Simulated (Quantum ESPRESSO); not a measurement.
The system is Mo2N.

```
CELL_PARAMETERS angstrom
-2.10000 2.10000 4.00000
2.10000 -2.10000 4.00000
2.10000 2.10000 -4.00000
ATOMIC_POSITIONS crystal
Mo 0.74200 0.74200 0.00000
Mo 0.49200 0.99200 0.50000
Mo 0.00800 0.50800 0.50000
Mo 0.25800 0.25800 0.00000
N 0.75000 0.25000 0.50000
N 0.00000 0.00000 0.00000
```

```yaml
Program: Quantum ESPRESSO 7.5
Task: single point
Functional: PBE
Potentials_or_basis: SSSP 1.3 efficiency PBE
Cutoff: 816 eV
Density_cutoff: 6531 eV
k_mesh: 9 × 9 × 9
Occupations: fermi-dirac, width 0.05 eV
Spin: no spin polarisation
```

On this cell: pressure 10.3 GPa; largest force 0.369 eV/Å; band gap on the k mesh none (metal or under the smearing width).

The same run follows on a disturbed copy (atoms moved at random, drawn with an rms of 0.05 Å):

```xyz
6
Lattice="-2.1000 2.1000 4.0000 2.1000 -2.1000 4.0000 2.1000 2.1000 -4.0000" Properties=species:S:1:pos:R:3 pbc="T T T"
Mo    0.0539    0.0019    5.9464
Mo    2.0881    0.0033    3.9153
Mo    2.1008    0.0475    0.1038
Mo   -0.0097    0.0436    2.0383
N    -0.0467    2.0498    1.9952
N    -0.0462    0.0279   -0.0061
```

Problem. What changes?

Solution. The energy (extrapolated to zero smearing) moves by +21.9 meV/atom; pressure 11.7 GPa; largest force 1.595 eV/Å; band gap on the k mesh none (metal or under the smearing width).

Forces in eV/Å, atoms in the order of the input:
```
Mo  -1.448  0.098 -0.661
Mo   0.287  0.388  0.000
Mo  -0.289 -0.087 -0.306
Mo   0.181 -1.050  0.754
N    0.920  0.910  0.249
N    0.348 -0.259 -0.036
```

Stress tensor (GPa, compression positive):
```
12.81 -0.33 -0.88
-0.33 12.29  0.97
-0.88  0.97  9.95
```

Of two timed runs behind this (PBE single point; inputs of 6 atoms), the shorter took 2.7 min of wall time and the longer 12 min, on 2 MPI ranks of Arm Neoverse V2. Launch command: `OMP_NUM_THREADS=1 mpirun -n 2 pw.x -nk 2 -in pw.in > pw.out`. The hosts were shared with other jobs.
